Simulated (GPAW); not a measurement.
Here is a GPAW 26.7.0 calculation.

Contents of run.py:

```python
from ase import Atoms
from ase.dft.bandgap import bandgap
from ase.io import write
from ase.units import GPa
from gpaw import GPAW, PW, setup_paths

setup_paths.insert(0, '.')

atoms = Atoms(['Au', 'Au', 'Mn'],
              cell=[[-1.6815, 1.6815, 4.296],
                    [1.6815, -1.6815, 4.296],
                    [1.6815, 1.6815, -4.296]],
              scaled_positions=[[0.65, 0.65, 0.0],
                                [0.35, 0.35, 0.0],
                                [0.0, 0.0, 0.0]],
              pbc=True)
atoms.set_initial_magnetic_moments([0.0, 0.0, 4.0])

calc = GPAW(mode=PW(600),
            xc='PBEsol',
            kpts={'size': (11, 11, 11), 'gamma': True},
            occupations={'name': 'fermi-dirac', 'width': 0.05},
            nbands=35,
            convergence={'density': 1e-05, 'energy': 1e-05},
            maxiter=150,
            txt='gpaw.txt')
atoms.calc = calc
energy = atoms.get_potential_energy()
forces = atoms.get_forces()
stress = atoms.get_stress()
calc.write('gs.gpw')
write('result.traj', atoms)
print(f'Energy: {energy:.6f} eV')
print('Forces (eV/A):')
print(forces.round(4))
print('Stress (GPa):', (stress / GPa).round(3))
print('Moments:', calc.get_magnetic_moments().round(3))
print('Fermi level:', round(calc.get_fermi_level(), 4), 'eV')
print(f'Gap: {bandgap(calc)[0]:.4f} eV, direct: {bandgap(calc, direct=True)[0]:.4f} eV')
```

Potentials or basis: PAW data sets generated in the run's folder for this functional, pw.

Run with:

```bash
$ gpaw-setup -f PBEsol Au Mn
$ OMP_NUM_THREADS=1 python run.py
```

Task: Predict the net moment.

Result: 3.99 μB per cell.

Task: What does it give for the site moments?

Result: Au +0.06; Mn +3.70 μB.

Task: Predict the pressure.

Result: 3.4 GPa.

Task: Predict the largest force.

Result: 2.179 eV/Å.

Forces on the atoms (eV/Å):
```
Au   0.000  0.000  2.179
Au   0.000  0.000 -2.179
Mn   0.000  0.000  0.000
```

Caveat: with these Cu and Au data sets, volumes or pressures lay over 1.5 % or 2 GPa off other programs in two to four cells of ten; forces of over 1 eV/Å show positions far from the minimum, so gaps and moduli don't describe the material at rest. Spin-orbit coupling is left out, which matters for the levels of Au.

Timing: the PBEsol single point behind this (3 atoms in its input) took 7.5 min (wall time) on one thread of AMD EPYC 7R43 (Zen 3). The host was shared with other jobs, which can slow a run.
